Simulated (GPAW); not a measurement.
# Hf (Im-3m) in GPAW: further runs, part 2 of 2

GPAW 26.7.0. The steps go on from the part before.

## Step 3: Relaxation of cell and atoms, LDA, target pressure 2 GPa, at which the enthalpy is minimised

Input file run.py:

```python
from ase import Atoms
from ase.filters import FrechetCellFilter
from ase.io import write
from ase.optimize import BFGS
from ase.units import GPa
from gpaw import GPAW, PW

atoms = Atoms(['Hf'],
              cell=[[-1.805, 1.805, 1.805],
                    [1.805, -1.805, 1.805],
                    [1.805, 1.805, -1.805]],
              scaled_positions=[[0.0, 0.0, 0.0]],
              pbc=True)

calc = GPAW(mode=PW(600),
            xc='LDA',
            kpts={'size': (10, 10, 10), 'gamma': True},
            occupations={'name': 'fermi-dirac', 'width': 0.05},
            nbands=14,
            convergence={'density': 1e-05, 'forces': 0.0001},
            maxiter=150,
            txt='gpaw.txt')
atoms.calc = calc
opt = BFGS(FrechetCellFilter(atoms, scalar_pressure=2 * GPa), trajectory='relax.traj', logfile='-')
done = opt.run(fmax=0.02, steps=60)
calc.write('gs.gpw')
write('result.traj', atoms)
print('Converged:', done)
print('Cell:', atoms.cell.cellpar().round(4))
print('Volume:', round(atoms.get_volume(), 4))
print(atoms.get_scaled_positions().round(5))
```

Potentials or basis: the program's PAW data sets (release 1.2.1) made for this functional, pw.

The run is started by

```bash
> OMP_NUM_THREADS=1 python run.py
```

The run converged. Its results:

```
Free energy                                            : -8.1854 eV
Relaxed volume                                         : 20.20 Å³/atom
Relaxed cell                                           : a = 2.971 Å, b = 2.971 Å, c = 2.971 Å, α = 109.47°, β = 109.47°, γ = 109.47°
Space group after relaxing (to 0.05 Å)                 : Im-3m (No. 229)
Energy change on relaxing (the enthalpy is what falls) : -124.2 meV/atom
Ionic steps                                            : 4
Pressure after relaxing                                : 2.0 GPa
Band gap on the k mesh                                 : none (metal or under the smearing width)
```

Step by step:
| step | energy change (eV) | largest force (eV/Å) | pressure (GPa) | volume (Å³) |
| --- | --- | --- | --- | --- |
| 1 | 0.0000 | 0.0000 | -12.35 | 23.52 |
| 2 | -0.1124 | 0.0000 | -4.73 | 21.49 |
| 3 | -0.1225 | 0.0000 | 2.64 | 20.09 |
| 4 | -0.1242 | 0.0000 | 1.99 | 20.20 |

Final structure:
```cif
data_structure
_symmetry_space_group_name_H-M 'P 1'
_symmetry_Int_Tables_number 1
_cell_length_a 2.9714
_cell_length_b 2.9714
_cell_length_c 2.9714
_cell_angle_alpha 109.471
_cell_angle_beta 109.471
_cell_angle_gamma 109.471
_cell_volume 20.20
loop_
_atom_site_label
_atom_site_type_symbol
_atom_site_fract_x
_atom_site_fract_y
_atom_site_fract_z
_atom_site_occupancy
Hf1 Hf 0.00000 0.00000 0.00000 1
```

Levels at points of the mesh, in eV from the Fermi level:
| k point | band 4 | band 5 | band 6 | band 7 | band 8 | band 9 |
| --- | --- | --- | --- | --- | --- | --- |
| (0.00, 0.00, 0.00) | -29.50 | -7.33 | 1.48 | 1.48 | 1.48 | 4.56 |
| (0.50, 0.50, 0.00) | -29.51 | -3.73 | -0.78 | 1.55 | 4.44 | 5.53 |
| (0.50, 0.50, 0.50) | -30.29 | -3.08 | -3.08 | 7.44 | 7.44 | 7.44 |

Caveat: the real-space grid changes only in steps as the cell moves. LDA usually gives volumes a few per cent too small.

## Step 4: Relaxation of cell and atoms, LDA, target pressure 5 GPa, at which the enthalpy is minimised

Input file run.py:

```python
from ase.filters import FrechetCellFilter
from ase.io import read, write
from ase.optimize import BFGS
from ase.units import GPa
from gpaw import GPAW, PW

atoms = read('POSCAR')

calc = GPAW(mode=PW(600),
            xc='LDA',
            kpts={'size': (10, 10, 10), 'gamma': True},
            occupations={'name': 'fermi-dirac', 'width': 0.05},
            nbands=14,
            convergence={'density': 1e-05, 'forces': 0.0001},
            maxiter=150,
            txt='gpaw.txt')
atoms.calc = calc
opt = BFGS(FrechetCellFilter(atoms, scalar_pressure=5 * GPa), trajectory='relax.traj', logfile='-')
done = opt.run(fmax=0.02, steps=60)
calc.write('gs.gpw')
write('result.traj', atoms)
print('Converged:', done)
print('Cell:', atoms.cell.cellpar().round(4))
print('Volume:', round(atoms.get_volume(), 4))
print(atoms.get_scaled_positions().round(5))
```

Input file POSCAR:

```
Hf
1.0
   -1.8050000000      1.8050000000      1.8050000000
    1.8050000000     -1.8050000000      1.8050000000
    1.8050000000      1.8050000000     -1.8050000000
Hf
1
Direct
    0.0000000000      0.0000000000      0.0000000000
```

The run is started by

```bash
> OMP_NUM_THREADS=1 python run.py
```

Results (log left out):

```yaml
Free_energy: -8.1744 eV
Relaxed_volume: 19.69 Å³/atom
Relaxed_cell: a = 2.946 Å, b = 2.946 Å, c = 2.946 Å, α = 109.47°, β = 109.47°, γ = 109.47°
Space_group_after_relaxing_to_0.05_Å: Im-3m (No. 229)
Energy_change_on_relaxing_the_enthalpy_is_what_falls: -112.9 meV/atom
Ionic_steps: 4
Pressure_after_relaxing: 5.0 GPa
Band_gap_on_the_k_mesh: none (metal or under the smearing width)
```

Step by step:
| step | energy change (eV) | largest force (eV/Å) | pressure (GPa) | volume (Å³) |
| --- | --- | --- | --- | --- |
| 1 | 0.0000 | 0.0000 | -12.35 | 23.52 |
| 2 | -0.1219 | 0.0000 | -2.82 | 21.09 |
| 3 | -0.1094 | 0.0000 | 5.65 | 19.59 |
| 4 | -0.1129 | 0.0000 | 5.01 | 19.69 |

Final structure:
```xyz
1
Lattice="-1.7011 1.7011 1.7011 1.7011 -1.7011 1.7011 1.7011 1.7011 -1.7011" Properties=species:S:1:pos:R:3 pbc="T T T"
Hf    0.0000    0.0000    0.0000
```

Levels at points of the mesh, in eV from the Fermi level:
| k point | band 2 | band 3 | band 4 | band 5 | band 6 | band 7 | band 8 | band 9 | band 10 |
| --- | --- | --- | --- | --- | --- | --- | --- | --- | --- |
| (0.00, 0.00, 0.00) | -29.41 | -29.41 | -29.41 | -7.42 | 1.48 | 1.48 | 1.48 | 4.64 | 4.64 |
| (0.50, 0.50, 0.00) | -30.65 | -29.81 | -29.42 | -3.83 | -0.84 | 1.67 | 4.54 | 5.66 | 8.65 |
| (0.50, 0.50, 0.50) | -30.27 | -30.27 | -30.27 | -3.22 | -3.22 | 7.64 | 7.64 | 7.64 | 8.34 |

Caveat: the real-space grid changes only in steps as the cell moves; the volume moved by over 15 % at a fixed basis, so the end points are rough. LDA usually gives volumes a few per cent too small.

## Step 5: Relaxation of cell and atoms, LDA, target pressure 10 GPa, at which the enthalpy is minimised

run.py: that of step 4 with these lines changed.

```diff
@@ -1,3 +1,4 @@
+from ase import Atoms
 from ase.filters import FrechetCellFilter
-from ase.io import read, write
+from ase.io import write
 from ase.optimize import BFGS
@@ -6,3 +7,8 @@
 
-atoms = read('POSCAR')
+atoms = Atoms(['Hf'],
+              cell=[[-1.805, 1.805, 1.805],
+                    [1.805, -1.805, 1.805],
+                    [1.805, 1.805, -1.805]],
+              scaled_positions=[[0.0, 0.0, 0.0]],
+              pbc=True)
 
@@ -17,3 +23,3 @@
 atoms.calc = calc
-opt = BFGS(FrechetCellFilter(atoms, scalar_pressure=5 * GPa), trajectory='relax.traj', logfile='-')
+opt = BFGS(FrechetCellFilter(atoms, scalar_pressure=10 * GPa), trajectory='relax.traj', logfile='-')
 done = opt.run(fmax=0.02, steps=60)
```

Potentials or basis: the program's PAW data sets (release 1.2.1) made for this functional, pw.

The run is started by

```bash
> OMP_NUM_THREADS=1 python run.py
```

gpaw.txt:

```text
__  _  _
 | _ |_)|_||  |
 |__||  | ||/\| - 26.7.0

Input parameters:
  mode=PW(ecut=600.0),
  convergence={'density': 1e-05, 'forces': 0.0001},
  kpts=MonkhorstPack(size=(10, 10, 10), gamma=True),
  maxiter=150,
  nbands=14,
  occupations=Occupations(name='fermi-dirac', width=0.05),
  xc=XC(name='LDA')

Diagonalizing LCAO Hamiltonian
Converting LCAO to pw mode

       Hf

Atoms  # Å, Bohr magnetons
|   | symbol |        x |        y |        z |    initial magnetic moments |
|---|--------|----------|----------|----------|-----------------------------|
| 0 |     Hf | 0.000000 | 0.000000 | 0.000000 | ( 0.0000,  0.0000,  0.0000) |

Unit cell  # Å
| periodic |         x |         y |         z |  lengths |     angles |
|----------|-----------|-----------|-----------|----------|------------|
|      yes | -1.805000 |  1.805000 |  1.805000 | 3.126352 | 109.471221 |
|      yes |  1.805000 | -1.805000 |  1.805000 | 3.126352 | 109.471221 |
|      yes |  1.805000 |  1.805000 | -1.805000 | 3.126352 | 109.471221 |
[... 163 lines left out ...]
SCF iterations
[... 559 lines left out ...]
|      yes | -1.679107 |  1.679107 |  1.679107 | 2.908299 | 109.471221 |
|      yes |  1.679107 | -1.679107 |  1.679107 | 2.908299 | 109.471221 |
|      yes |  1.679107 |  1.679107 | -1.679107 | 2.908299 | 109.471221 |
[... 163 lines left out ...]
SCF iterations
|iter     | |      energy | eigst |  dens |force |
|---------|-|-------------|-------|-------|------|
|iter:   1| |   -8.133133 | -2.62 |       |      |
|iter:   2| |   -8.133060 | -5.70 | -2.69 |      |
|iter:   3| |   -8.132699c| -4.57 | -2.73 |      |
|iter:   4| |   -8.132706c| -6.17 | -3.56 |      |
|iter:   5| |   -8.132711c| -7.34 | -3.87 |      |
|iter:   6| |   -8.132711c| -8.49c| -5.25c|      |
|iter:   7| |   -8.132711c| -9.02c| -5.60c|-25.20c|

Converged in 7 steps
Energy contributions relative to reference atoms: (reference = -409641.328488)

Energy contributions:
  Kinetic:          14.116063
  Coulomb:         -11.128404
  Zero:             -0.503144
  External:          0.000000
  Xc:              -10.610500
  Entropy:          -0.013452
  Spinorbit:         0.000000
  ----------------------------
  Free energy:      -8.139437
  Extrapolated:     -8.132711
[... 25 lines left out ...]
Stress tensor  # eV/Ang^3
|         x |         y |         z |
|-----------|-----------|-----------|
| -0.062266 |  0.000000 |  0.000000 |
|  0.000000 | -0.062266 | -0.000000 |
|  0.000000 | -0.000000 | -0.062266 |

Forces  # eV/Ang
|        x |        y |       z |
|----------|----------|---------|
| -0.00000 | -0.00000 | 0.00000 |  # Hf   0

# Writing to gs.gpw (mode='')
```

What came out:

- Free energy: -8.1394 eV
- Relaxed volume: 18.94 Å³/atom
- Relaxed cell: a = 2.908 Å, b = 2.908 Å, c = 2.908 Å, α = 109.47°, β = 109.47°, γ = 109.47°
- Space group after relaxing (to 0.05 Å): Im-3m (No. 229)
- Energy change on relaxing (the enthalpy is what falls): -78.5 meV/atom
- Ionic steps: 4
- Pressure after relaxing: 10.0 GPa
- Band gap on the k mesh: none (metal or under the smearing width)

Step by step:
| step | energy change (eV) | largest force (eV/Å) | pressure (GPa) | volume (Å³) |
| --- | --- | --- | --- | --- |
| 1 | 0.0000 | 0.0000 | -12.35 | 23.52 |
| 2 | -0.1263 | 0.0000 | 0.63 | 20.44 |
| 3 | -0.0733 | 0.0000 | 10.58 | 18.85 |
| 4 | -0.0785 | 0.0000 | 9.98 | 18.94 |

Final structure:
```
CELL_PARAMETERS angstrom
-1.67911 1.67911 1.67911
1.67911 -1.67911 1.67911
1.67911 1.67911 -1.67911
ATOMIC_POSITIONS crystal
Hf 0.00000 0.00000 0.00000
```

Levels at points of the mesh, in eV from the Fermi level:
| k point | band 3 | band 4 | band 5 | band 6 | band 7 | band 8 | band 9 | band 10 |
| --- | --- | --- | --- | --- | --- | --- | --- | --- |
| (0.00, 0.00, 0.00) | -29.27 | -29.27 | -7.53 | 1.50 | 1.50 | 1.50 | 4.78 | 4.78 |
| (0.50, 0.50, 0.00) | -29.71 | -29.28 | -3.98 | -0.94 | 1.88 | 4.71 | 5.87 | 9.04 |
| (0.50, 0.50, 0.50) | -30.23 | -30.23 | -3.43 | -3.43 | 7.96 | 7.96 | 7.96 | 8.71 |

Caveat: the real-space grid changes only in steps as the cell moves; the volume moved by over 15 % at a fixed basis, so the end points are rough.

## Step 6: The runs side by side

```tsv
cell	target pressure	gap on the mesh (eV)	pressure (GPa)
relaxed	-	none	0.0
relaxed to 2 GPa	2 GPa	none	2.0
relaxed to 5 GPa	5 GPa	none	5.0
relaxed to 10 GPa	10 GPa	none	10.0
```

Alike in all rows: task relaxation of cell and atoms; level LDA; potentials or basis the program's PAW data sets (release 1.2.1) made for this functional, pw; no spin polarisation; k mesh 10 × 10 × 10; cutoff (eV) 600; smearing fermi-dirac 0.05 eV.

Caveats: the real-space grid changes only in steps as the cell moves; the volume moved by over 15 % at a fixed basis, so the end points are rough (some runs).

Total energies depend on the potentials used, so only differences within one code and one set of settings carry meaning.
